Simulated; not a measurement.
# MoIr: what symmetry allows forces and stress to be

```yaml
crystal:
  lattice:
    - [4.29228, 0.00000, 0.01085]
    - [0.00000, 2.72027, 0.00000]
    - [0.01177, 0.00000, 4.70691]
  atoms:
    - { symbol: Mo, position: [0.22026, 0.00000, 0.23469] }
    - { symbol: Mo, position: [0.77974, 0.00000, 0.76531] }
    - { symbol: Ir, position: [0.25024, 0.50000, 0.65792] }
    - { symbol: Ir, position: [0.74976, 0.50000, 0.34208] }
```

Theory: DFT PBE, scalar-relativistic, plane waves, PAW.

Cutoff 420 eV; k points 10×16×10 on the computed 4-atom cell (Γ-centred); Gaussian smearing, width 0.10 eV; no spin polarisation.

This distorted cell has space group P2/m, with 4 operations.

Question: Without a calculation: in which directions can each atom feel a force?

Answer: A force must be left unchanged by every operation that keeps its atom in place, so it lies in the space that those operations leave fixed. Atoms that the group maps onto each other feel forces of one size.
```csv
atom,site symmetry,operations at the site,equivalent to atom,allowed force (Cartesian)
Mo1,m,2,1,"in the plane normal to (0.00, 1.00, 0.00)"
Mo2,m,2,1,"in the plane normal to (0.00, 1.00, 0.00)"
Ir3,m,2,3,"in the plane normal to (0.00, 1.00, 0.00)"
Ir4,m,2,3,"in the plane normal to (0.00, 1.00, 0.00)"
```

That leaves 4 independent force components of 12. A relaxation in this cell that keeps the symmetry moves the atoms in these directions alone.

Question: And the stress tensor?

Answer: It must be invariant under the point group, which leaves 4 independent components: yz, xy vanish.

Question: Do the computed values obey this?

Answer: Yes. Forces (eV/Å):
```
Mo1  2.745  0.000 -8.170
Mo2 -2.745  0.000  8.170
Ir3  2.562  0.000  5.012
Ir4 -2.562  0.000 -5.012
```

Stress (GPa, compression positive, xx yy zz yz xz xy): 70.07 56.15 65.90 0.00 -6.38 0.00. The program imposes the same operations on density, forces and stress, so this confirms the analysis and is no independent test of the calculation.

Spin–orbit coupling is left out, which can shift energies with elements as heavy as these.

Timing: the PBE single point behind this (4 atoms in its input) needed 20 s (wall time) on one thread (processor not recorded). Launch command: `dft run input.yaml --threads 1 --pin off --max-ram 1331MiB --backend cpu --events-out ev --progress --plain --runs-dir out`. The program was a development build.
